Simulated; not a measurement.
Co as a strained film

Theory: DFT PBEsol, scalar-relativistic, plane waves, PAW. Settings: 420 eV cutoff, 21×21×10 k-mesh, Gaussian smearing of 0.10 eV, collinear spin.

Reference structure (relaxed):

```yaml
crystal:
  lattice:
    - [2.45591, 0.00000, 0.00000]
    - [-1.22796, 2.12688, 0.00000]
    - [0.00000, 0.00000, 3.96804]
  atoms:
    - { symbol: Co, position: [0.33333, 0.66667, 0.25000] }
    - { symbol: Co, position: [0.66667, 0.33333, 0.75000] }
```

The a-b plane is strained alike in both directions, as on a substrate, while c and the atoms relax within the symmetry that the strain leaves. Stress is positive in compression; energies are free energies at the smearing used, per atom. In a metal the modulus and the response of c depend on the k mesh and the smearing, and in simple metals such as Al they can be off by tens of per cent.

```
strain (%) c (Å)  σ in plane (GPa)  ΔE (meV/atom)
      -3.0  4.0396             19.33          35.05
      -2.0  4.0152             12.13          15.00
      -1.0  3.9913              5.72           3.62
      +0.0  3.9680              0.00           0.00
      +1.0  3.9459             -5.04           3.35
      +2.0  3.9245             -9.40          12.82
      +3.0  3.9033            -13.21          27.68
```

Question: Get the biaxial modulus twice, from the stresses and from the energies of the innermost pair.

Answer: From stress: M = −Δσ/Δε = (5.72 − (-5.04)) / 0.020 = 538 GPa. Two in-plane directions each store σε/2, so the energy density is Mε²: M = (mean ΔE)/(V ε²) = 3.48 meV / (10.363 Å³ × 0.010²) × 0.16022 GPa Å³/meV = 538 GPa. The two agree.

Question: How well does Mε², with M from the stresses, predict the outermost points?

Answer: 31.3 meV predicted against 35.0 computed at -3.0 %; 31.3 meV predicted against 27.7 computed at +3.0 %. Compression costs more than stretching, the usual sign of bonds that stiffen as they shorten.

Question: How does c respond, and up to what thickness can a film with 1 % or 2 % misfit stay coherent on a thick substrate?

Answer: c answers with ε_c = −0.57 ε. In an isotropic solid that ratio is 2ν/(1 − ν), so ν = r/(2 + r) = 0.22. A film of thickness h stores Mε²h per area, 53.8 mJ/m² per nm at 1 %. The Matthews–Blakeslee balance for pure edge misfit dislocations, h = b/(8πf(1 + ν)) × (ln(h/b) + 1), with b taken as the in-plane vector a = 2.46 Å, solved by iteration, gives 2.7 nm at f = 1 % and 0.9 nm at 2 %. This is an isotropic estimate in which the moduli cancel; the real Burgers vector, glide system, anisotropy and slow kinetics can shift it by a factor of a few, mostly upward.

Wall-clock times with 2 atoms in the input, where recorded: PBEsol single point, 36 s; PBEsol cell relaxation (6 runs), 84 s to 2.9 min each. They ran on one thread (processor not recorded). The times give a sense of scale, and aren't a controlled comparison. The program was a development build.
